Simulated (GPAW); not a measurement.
# Ti2O (P-3m1) in GPAW: reference runs

Reference runs on Ti2O: the cell as given.

All numbers are computed with GPAW 26.7.0; they aren't measurements. Logs are shortened: lines on timing, memory, paths and dates and some standing lists are left out, and cuts for length are marked. The log counts tension as positive stress, the text compression.

### 1 The crystal as given

The structure is trigonal, space group P-3m1 (No. 164). Conventional cell: a = 2.919 Å, b = 2.919 Å, c = 4.713 Å, α = 90.00°, β = 90.00°, γ = 120.00°. Ti (site symmetry 3m) is surrounded by 3 O at 2.14 Å. Around O (site symmetry -3m) lie 6 Ti at 2.14 Å.

### 2 Single point, PBE

Input file run.py:

```python
from ase import Atoms
from ase.dft.bandgap import bandgap
from ase.io import write
from ase.units import GPa
from gpaw import GPAW, PW

atoms = Atoms(['Ti', 'Ti', 'O'],
              cell=[[2.9194, 0.0, 0.0],
                    [-1.4597, 2.5282745638, 0.0],
                    [0.0, 0.0, 4.713]],
              scaled_positions=[[0.3333333333, 0.6666666667, 0.72126],
                                [0.6666666667, 0.3333333333, 0.27874],
                                [0.0, 0.0, 0.0]],
              pbc=True)

calc = GPAW(mode=PW(800),
            xc='PBE',
            kpts={'size': (10, 10, 6), 'gamma': True},
            occupations={'name': 'fermi-dirac', 'width': 0.05},
            nbands=29,
            convergence={'density': 1e-05, 'energy': 1e-05},
            maxiter=150,
            txt='gpaw.txt')
atoms.calc = calc
energy = atoms.get_potential_energy()
forces = atoms.get_forces()
stress = atoms.get_stress()
calc.write('gs.gpw')
write('result.traj', atoms)
print(f'Energy: {energy:.6f} eV')
print('Forces (eV/A):')
print(forces.round(4))
print('Stress (GPa):', (stress / GPa).round(3))
print('Fermi level:', round(calc.get_fermi_level(), 4), 'eV')
print(f'Gap: {bandgap(calc)[0]:.4f} eV, direct: {bandgap(calc, direct=True)[0]:.4f} eV')
```

Potentials or basis: GPAW PAW data sets (gpaw-data 1.2.1), pw.

Started as:

```
> OMP_NUM_THREADS=1 python run.py
```

gpaw.txt:

```text
__  _  _
 | _ |_)|_||  |
 |__||  | ||/\| - 26.7.0

Input parameters:
  mode=PW(ecut=800.0),
  convergence={'density': 1e-05, 'energy': 1e-05},
  kpts=MonkhorstPack(size=(10, 10, 6), gamma=True),
  maxiter=150,
  nbands=29,
  occupations=Occupations(name='fermi-dirac', width=0.05),
  xc=XC(name='PBE')

Diagonalizing LCAO Hamiltonian
Converting LCAO to pw mode

        Ti

           Ti

       O

Atoms  # Å, Bohr magnetons
|   | symbol |         x |        y |        z |    initial magnetic moments |
|---|--------|-----------|----------|----------|-----------------------------|
| 0 |     Ti | -0.000000 | 1.685516 | 3.399298 | ( 0.0000,  0.0000,  0.0000) |
| 1 |     Ti |  1.459700 | 0.842758 | 1.313702 | ( 0.0000,  0.0000,  0.0000) |
| 2 |      O |  0.000000 | 0.000000 | 0.000000 | ( 0.0000,  0.0000,  0.0000) |

Unit cell  # Å
| periodic |         x |        y |        z |  lengths |     angles |
|----------|-----------|----------|----------|----------|------------|
|      yes |  2.919400 | 0.000000 | 0.000000 | 2.919400 |  90.000000 |
|      yes | -1.459700 | 2.528275 | 0.000000 | 2.919400 |  90.000000 |
|      yes |  0.000000 | 0.000000 | 4.713000 | 4.713000 | 120.000000 |

Number of symmetries: 12
Symmetry operations  # r_c * U_cc + t_c -> r_c
|    | kind |            matrix            |
|----|------|------------------------------|
|  0 |  σ   |  1, 1, 0,  0,-1, 0,  0, 0, 1 |
|  1 |  S6  |  1, 1, 0, -1, 0, 0,  0, 0,-1 |
|  2 |  E   |  1, 0, 0,  0, 1, 0,  0, 0, 1 |
|  3 |  C2  |  1, 0, 0, -1,-1, 0,  0, 0,-1 |
|  4 |  C2  |  0, 1, 0,  1, 0, 0,  0, 0,-1 |
|  5 |  C3  |  0, 1, 0, -1,-1, 0,  0, 0, 1 |
|  6 |  S6  |  0,-1, 0,  1, 1, 0,  0, 0,-1 |
|  7 |  σ   |  0,-1, 0, -1, 0, 0,  0, 0, 1 |
|  8 |  σ   | -1, 0, 0,  1, 1, 0,  0, 0, 1 |
|  9 |  i   | -1, 0, 0,  0,-1, 0,  0, 0,-1 |
| 10 |  C3  | -1,-1, 0,  1, 0, 0,  0, 0, 1 |
| 11 |  C2  | -1,-1, 0,  0, 1, 0,  0, 0,-1 |

BZ-sampling:
  Number of BZ points: 600
  Number of IBZ points: 72

  Monkhorst-Pack size: [10, 10, 6]
  Monkhorst-Pack shift: [0.05, 0.05, 0.08333333333333333]

K-points  # in reciprocal-cell coordinates
|     |                                coordinates |     weight |
|-----|--------------------------------------------|------------|
|   0 | (  0.00000000,   0.00000000,   0.00000000) | 0.00166667 |
|   1 | (  0.00000000,   0.00000000,   0.16666667) | 0.00333333 |
|   2 | (  0.00000000,   0.00000000,   0.33333333) | 0.00333333 |
|   3 | (  0.00000000,   0.00000000,   0.50000000) | 0.00166667 |
|   4 | (  0.10000000,   0.00000000,  -0.33333333) | 0.01000000 |
|   5 | (  0.10000000,   0.00000000,  -0.16666667) | 0.01000000 |
|   6 | (  0.10000000,   0.00000000,   0.00000000) | 0.01000000 |
|   7 | (  0.10000000,   0.00000000,   0.16666667) | 0.01000000 |
|   8 | (  0.10000000,   0.00000000,   0.33333333) | 0.01000000 |
|   9 | (  0.10000000,   0.00000000,   0.50000000) | 0.01000000 |
| ... |                                            |            |
|  71 | (  0.50000000,   0.50000000,   0.50000000) | 0.00500000 |

Plane wave coefficients: 1822
Cutoff: 800.0 eV

Spin-components: 1 (collinear spins)
Bands:           29
Projectors:      17
Spin-degeneracy: 2
Datatype:        complex128

Density:
  Valence electrons: 30.0
  Components: 1
  Grid points: [20 20 32]
  Charge: 0.0  # |e|

Potential:
  Grid points: [20 20 32]

species:
  Ti:
    name:    Titanium
    Z:       22.0
    valence: 12
    core:    10
    charge:  0.0  # [|e|]
    compensation charges:
      type: gauss
      rc: 0.38  # [Å]
      lmax: 2
    cutoffs:
      filter: 2.23  # [Å]
      core: 1.02  # [Å]
    projectors
    | kind |    occ | energy [eV] | rcut [Å] |
    |------|--------|-------------|----------|
    |   3s |  2.000 |     -62.623 |    1.270 |
    |   4s |  2.000 |      -4.466 |    1.270 |
    |   3p |  6.000 |     -38.862 |    1.058 |
    |   4p |  0.000 |      -1.466 |    1.058 |
    |   3d |  2.000 |      -4.258 |    1.058 |
    |    d |        |      22.953 |    1.058 |

    Using partial waves for Ti as LCAO basis

  O:
    name:    Oxygen
    Z:       8.0
    valence: 6
    core:    2
    charge:  0.0  # [|e|]
    compensation charges:
      type: gauss
      rc: 0.21  # [Å]
      lmax: 2
    cutoffs:
      filter: 1.17  # [Å]
      core: 0.83  # [Å]
    projectors
    | kind |    occ | energy [eV] | rcut [Å] |
    |------|--------|-------------|----------|
    |   2s |  2.000 |     -23.961 |    0.688 |
    |   2p |  4.000 |      -9.029 |    0.598 |
    |    s |        |       3.251 |    0.688 |
    |    p |        |      18.182 |    0.598 |
    |    d |        |       0.000 |    0.619 |

    Using partial waves for O as LCAO basis

Reference energy: -48488.880864  # eV

eigensolver:
  PPCG
  Converge bands: occupied
  niter=2

density mixing:
  MSR1-Mixer
  Pratt-step length: 0.05
  Maximum mixing coefficient: 0.75
  Old densities: 10
  SVD Regularization: 0.005
  Good broyden scale: 1.0
  Trust region scale: 1.0
  Backstep threshold: 4.0
  History deletion threshold: 6.0
  Fourier metric: weight=20.0, sigma=0.015

occupation numbers:
  Fermi-Dirac:
    width: 0.0500  # eV

poisson solver:
  ecut: 6400.0  # eV

xc functional:
  name: PBE with 2 nearest neighbor stencil

convergence criteria:
- Maximum integral of absolute [dens]ity change: 1e-05 electrons / valence electron
- Maximum [total energy] change in last 3 cyles: 1e-05 eV / valence electron
- Maximum integral of absolute [eigenst]ate change: 4e-08 eV^2 / valence electron
maximum number of iterations: 150

SCF iterations
|iter     | |      energy | eigst |  dens |
|---------|-|-------------|-------|-------|
|iter:   1| |  -25.229732 | +0.19 |       |
|iter:   2| |  -24.860767 | -2.26 | -1.05 |
|iter:   3| |  -23.851746 | -1.19 | -1.11 |
|iter:   4| |  -23.856842 | -3.07 | -1.72 |
|iter:   5| |  -23.863107 | -3.01 | -2.00 |
|iter:   6| |  -23.861876 | -3.73 | -2.49 |
|iter:   7| |  -23.861954 | -4.88 | -3.06 |
|iter:   8| |  -23.861962c| -6.14 | -3.71 |
|iter:   9| |  -23.861963c| -7.32 | -4.20 |
|iter:  10| |  -23.861963c| -8.32c| -5.30c|

Converged in 10 steps
Energy contributions relative to reference atoms: (reference = -48488.880864)

Energy contributions:
  Kinetic:          33.508866
  Coulomb:         -32.624006
  Zero:              0.264335
  External:          0.000000
  Xc:              -25.007586
  Entropy:          -0.007146
  Spinorbit:         0.000000
  ----------------------------
  Free energy:     -23.865536
  Extrapolated:    -23.861963

dipole moment: (-4.093031, -7.089337, -13.215356)  # |e|*Ang

Fermi level: 10.928
Eigenvalues  # (at kpt = [0.000, 0.000, 0.000])
| band index |      eig [eV] | occ [0-2] |
|------------|---------------|-----------|
|          0 |       -46.198 |     2.000 |
|        ... |               |           |
|          6 |       -22.046 |     2.000 |
|          7 |       -22.046 |     2.000 |
|          8 |       -10.126 |     2.000 |
|          9 |         3.320 |     2.000 |
|         10 |         5.161 |     2.000 |
|         11 |         5.161 |     2.000 |
|         12 |         7.210 |     2.000 |
|         13 |        10.490 |     2.000 |
|         14 |        11.312 |     0.001 |
|         15 |        11.388 |     0.000 |
|         16 |        11.388 |     0.000 |
|         17 |        11.873 |     0.000 |
|         18 |        11.873 |     0.000 |
|         19 |        12.309 |     0.000 |
|         20 |        12.309 |     0.000 |
|         21 |        15.104 |     0.000 |
|        ... |               |           |
|         28 |        28.255 |     0.000 |

No gap
No difference between direct/indirect transitions

Forces  # eV/Ang
|        x |        y |        z |
|----------|----------|----------|
|  0.00000 |  0.00000 |  1.05835 |  # Ti   0
| -0.00000 | -0.00000 | -1.05835 |  # Ti   1
|  0.00000 | -0.00000 |  0.00000 |  # O    2

Stress tensor  # eV/Ang^3
|         x |         y |         z |
|-----------|-----------|-----------|
| -0.065478 |  0.000000 |  0.000000 |
|  0.000000 | -0.065478 | -0.000000 |
|  0.000000 | -0.000000 | -0.103497 |

# Writing to gs.gpw (mode='')
```

stdout:

```text
Energy: -23.861963 eV
Forces (eV/A):
[[ 0.      0.      1.0584]
 [-0.     -0.     -1.0584]
 [ 0.     -0.      0.    ]]
Stress (GPa): [-10.491 -10.491 -16.582  -0.      0.      0.   ]
Fermi level: 10.928 eV
Gap: 0.0000 eV, direct: 0.0000 eV
```

Run time: 29 s. Hardware: 1 thread of Intel Xeon 6975P-C (Granite Rapids), shared host; peak memory 0.23 GiB.

What came out:

```yaml
Free_energy: -23.8655 eV
Pressure: 12.5 GPa
Largest_force: 1.058 eV/Å
Band_gap_on_the_k_mesh: none (metal or under the smearing width)
```

Forces on the atoms (eV/Å):
```
Ti   0.000  0.000  1.058
Ti   0.000  0.000 -1.058
O    0.000  0.000  0.000
```

Caveat: semilocal functionals often make such compounds metallic where correlation or magnetic order opens a gap, which also shifts bond lengths; forces of over 1 eV/Å show positions far from the minimum, so gaps and moduli don't describe the material at rest.
